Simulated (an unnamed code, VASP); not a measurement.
Given: the input of a run of the unnamed code on Ga2AsP.

Contents of input.yaml:

```yaml
crystal:
  lattice:
    - [1.9249939076, 1.1113957507, 6.286263525]
    - [-1.9249939076, 1.1113957507, 6.286263525]
    - [0.0, -2.2227915014, 6.286263525]
  atoms:
    - { symbol: As, position: [0.87506653, 0.87506653, 0.87506653] }
    - { symbol: Ga, position: [0.49750896, 0.49750896, 0.49750896] }
    - { symbol: Ga, position: [0.0024443, 0.0024443, 0.0024443] }
    - { symbol: P, position: [0.37498022, 0.37498022, 0.37498022] }
hamiltonian:
  xc: pbe
  pseudopotentials: { kind: paw }
kpoints:
  mp_grid: { grid: [8, 8, 8] }
scf:
  occupations: { method: fermi_dirac, width: 0.05 }
output:
  forces: true
  stress: true
  eigenvalues: true
```

Potentials or basis: unnamed-code PAW.

The run is started by

```bash
$ dft run input.yaml --threads 2 --pin off --max-ram 5120MiB --backend cpu --events-out ev --progress --plain --runs-dir out
```

Question: Translate it to VASP 6.6.1. Potentials there: VASP PAW PBE potentials, release 64 (As, Ga_d, P).

Answer: As run (the cutoff follows the program's own potentials):

INCAR

```
ALGO = Normal
EDIFF = 1E-7
ENCUT = 520
GGA = PE
ISIF = 2
ISMEAR = -1
LASPH = True
LCHARG = False
LREAL = False
LWAVE = False
NBANDS = 26
NELM = 60
PREC = Accurate
SIGMA = 0.05
```

KPOINTS

```
k-points
0
Gamma
  8 8 8
```

The input POSCAR:

```
Ga2AsP
1.0
    1.9249939076      1.1113957507      6.2862635250
   -1.9249939076      1.1113957507      6.2862635250
    0.0000000000     -2.2227915014      6.2862635250
As Ga P
1 2 1
Direct
    0.8750665300      0.8750665300      0.8750665300
    0.4975089600      0.4975089600      0.4975089600
    0.0024443000      0.0024443000      0.0024443000
    0.3749802200      0.3749802200      0.3749802200
```

Potentials or basis: VASP PAW PBE potentials, release 64 (As, Ga_d, P).

Run with:

```bash
$ cat potpaw_PBE.64/As/POTCAR potpaw_PBE.64/Ga_d/POTCAR potpaw_PBE.64/P/POTCAR > POTCAR
$ mpirun -np 1 vasp_std > vasp.out
```

Both were run:

|  | VASP | unnamed code | unnamed code less VASP |
| --- | --- | --- | --- |
| gap on the k mesh at the Fermi level (eV) | 1.31 | 1.31 | +0.002 |
| least direct gap on the mesh (eV) | 1.33 | 1.34 | +0.007 |
| pressure (GPa) | 8.5 | 8.4 | -0.09 |
| largest component of the traceless stress (GPa) | 0.05 | 0.06 | +0.006 |
| rms of the force components (eV/Å) | 0.046 | 0.042 | -0.0045 |

Atom by atom the forces differ by 0.009 eV/Å (rms over components). With one functional, cell and mesh, what is left measures potentials, basis and numerics. The two sets of potentials don't hold the same shells in valence.

A k mesh can miss the band edges.

Run times:

- unnamed code: 5.5 s of wall time on 2 threads of an Arm Neoverse V2, started by `dft run input.yaml --threads 2 --pin off --max-ram 5120MiB --backend cpu --events-out ev --progress --plain --runs-dir out`.

Each run was timed once on a shared host, so it is rough. A time includes anything else that the run computed. The unnamed code was a development build.
